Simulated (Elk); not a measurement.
**Core levels of TlBr**

```yaml
crystal:
  lattice:
    - [3.99991, 0.00000, 0.00000]
    - [0.00000, 3.99991, 0.00000]
    - [0.00000, 0.00000, 3.99991]
  atoms:
    - { symbol: Tl, position: [0.00000, 0.00000, 0.00000] }
    - { symbol: Br, position: [0.50000, 0.50000, 0.50000] }
```

Atoms are numbered in the order listed.

The cell is the one relaxed in the Materials Project (mp-22875), not relaxed further here; entries there can be hypothetical.

All numbers below come from Elk 11.2.3 with local patches, DFT, PBE, all-electron APW+lo, Dirac cores, scalar-relativistic bands.

The runs use a Γ-centred 6×6×6 k mesh, Fermi–Dirac smearing of 0.0136 eV, R·Kmax = 8 on the mean sphere radius, lmax = 10, no spin polarisation; no run of a second program bears this one out, and levels, gaps and moments can depend on Elk's basis and start.

Levels are Kohn–Sham eigenvalues in eV below the valence-band top. Cores are solved by the Dirac equation on point nuclei, without Breit or QED terms; the bands are scalar-relativistic. These are initial-state values: measured binding energies are usually larger (except deep s levels of the heaviest atoms), while splittings and shifts carry over better.

Tl1 (sphere radius 2.80 bohr, 79.39 e inside): 1s 85486.8, 2s 15203.7, 2p1/2 14591.4, 2p3/2 12525.3, 3s 3624.8, 3p1/2 3349.2, 3p3/2 2889.9, 3d3/2 2436.4, 3d5/2 2338.3, 4s 805.05, 4p1/2 686.42, 4p3/2 574.74, 4d3/2 381.47, 4d5/2 360.64, 4f5/2 111.16, 4f7/2 106.56, 5s 125.29
Br2 (sphere radius 2.40 bohr, 33.47 e inside): 1s 13306.3, 2s 1725.02, 2p1/2 1552.65, 2p3/2 1505.14, 3s 230.67, 3p1/2 170.74, 3p3/2 163.91

Question: What are the spin–orbit splittings of the core shells of Tl1?

Answer: 2p 2066.1 eV, 3p 459.3 eV, 3d 98.1 eV, 4p 111.7 eV, 4d 20.8 eV, 4f 4.6 eV.

The Elk run behind this (2 atoms in its input) took 55 s of wall time on one thread (processor not recorded).
